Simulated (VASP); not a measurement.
Wanted: the native input for a VASP 6.6.1 run.

```
Task                   : band structure
Functional             : rev-vdW-DF2
Potentials or basis    : VASP PAW PBE potentials, release 64 (Cu, Sc_sv, O)
Cutoff                 : 520 eV
k mesh                 : 10 × 10 × 3
Occupations            : fermi-dirac, width 0.1 eV
Spin                   : no spin polarisation
Further INCAR settings : ALGO = Normal; EDIFF = 1e-06
```

The structure of ScCuO2 lies in POSCAR:

```
ScCuO2
3.2146
    1.000000000000      0.000000000000      0.000000000000
   -0.500000000000      0.866025403783      0.000000000000
    0.000000000000      0.000000000000      3.541871461457
Cu Sc O
2 2 4
Direct
    0.6666666667      0.3333333333      0.7500000000
    0.3333333333      0.6666666667      0.2500000000
    0.0000000000      0.0000000000      0.0000000000
    0.0000000000      0.0000000000      0.5000000000
    0.6666666667      0.3333333333      0.9107200000
    0.3333333333      0.6666666667      0.4107200000
    0.6666666667      0.3333333333      0.5892800000
    0.3333333333      0.6666666667      0.0892800000
```

One way to write it, as run:

INCAR

```
SYSTEM = ScCuO2
PREC     = Accurate       ! precision mode
ENCUT    = 520            ! plane-wave cutoff, eV
EDIFF    = 1E-6           ! SCF threshold, eV
ISMEAR   = -1             ! smearing method
SIGMA    = 0.1            ! smearing width, eV
LREAL    = .False.        ! projectors in reciprocal space
LASPH    = .True.         ! aspherical terms in the spheres
NELM     = 80             ! most SCF steps
ALGO     = Normal         ! electronic algorithm
ISIF     = 2              ! what is computed and relaxed
LWAVE    = .False.        ! write WAVECAR
LCHARG   = .False.        ! write CHGCAR
LMAXMIX  = 4              ! l up to which the mixer works
GGA      = MK             ! functional
LUSE_VDW = .True.       
AGGAC    = 0.0          
PARAM1   = 0.1234       
PARAM2   = 0.711357     
ZAB_VDW  = -1.8867
```

KPOINTS

```
Automatic mesh
0
Gamma
  10 10 3
  0 0 0
```

KPOINTS_OPT

```
path GMKGALHA,LM,KH
10
line-mode
reciprocal
 0.0000000000  0.0000000000  0.0000000000  G
 0.5000000000  0.0000000000  0.0000000000  M

 0.5000000000  0.0000000000  0.0000000000  M
 0.3333333333  0.3333333333  0.0000000000  K

 0.3333333333  0.3333333333  0.0000000000  K
 0.0000000000  0.0000000000  0.0000000000  G

 0.0000000000  0.0000000000  0.0000000000  G
 0.0000000000  0.0000000000  0.5000000000  A

 0.0000000000  0.0000000000  0.5000000000  A
 0.5000000000  0.0000000000  0.5000000000  L

 0.5000000000  0.0000000000  0.5000000000  L
 0.3333333333  0.3333333333  0.5000000000  H

 0.3333333333  0.3333333333  0.5000000000  H
 0.0000000000  0.0000000000  0.5000000000  A

 0.5000000000  0.0000000000  0.5000000000  L
 0.5000000000  0.0000000000  0.0000000000  M

 0.3333333333  0.3333333333  0.0000000000  K
 0.3333333333  0.3333333333  0.5000000000  H
```

Potentials or basis: VASP PAW PBE potentials, release 64 (Cu, Sc_sv, O).

Launch:

```console
$ cat potpaw_PBE.64/Cu/POTCAR potpaw_PBE.64/Sc_sv/POTCAR potpaw_PBE.64/O/POTCAR > POTCAR
$ mpirun -np 1 vasp_std > vasp.out
```

Results of the run:

The pressure is 1.4 GPa and the largest force is 0.022 eV/Å. The band gap on the k mesh is 2.41 eV, direct and the band gap along the path is 2.41 eV, direct.

Caveat: the PAW data sets were made with another functional, which shifts forces and pressure a little.

It took 4.9 min on 1 thread of AMD EPYC 9R14 (Zen 4), on a shared host, peak memory 0.53 GiB.
